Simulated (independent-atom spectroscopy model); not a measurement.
## Microprobe k-ratios of Rb₂CdCl₄

Material: Rb₂CdCl₄, density 3.188 g/cm³ (from a DFT-relaxed cell). k-ratios are calculated against notional pure-element standards by Monte Carlo with 8000 tracks; absorption is included, secondary fluorescence is not, and H to Be give no line.

Beam 10 keV at normal incidence, take-off angle 40°.

| line | mass share (%) | k-ratio | k / mass fraction | escaping fraction | mean depth (nm) |
| --- | --- | --- | --- | --- | --- |
| Rb Lα | 40.2 | 0.367 | 0.91 | 0.86 | 270 |
| Cd Lα | 26.4 | 0.222 | 0.84 | 0.88 | 240 |
| Cl Kα | 33.4 | 0.343 | 1.03 | 0.88 | 250 |

Run: 1.1 s of CPU time on 1 thread of Intel(R) Xeon(R) Processor @ 2.60GHz (shared host), peak memory 0.87 GiB. The time includes the standards where they had not yet been cached.
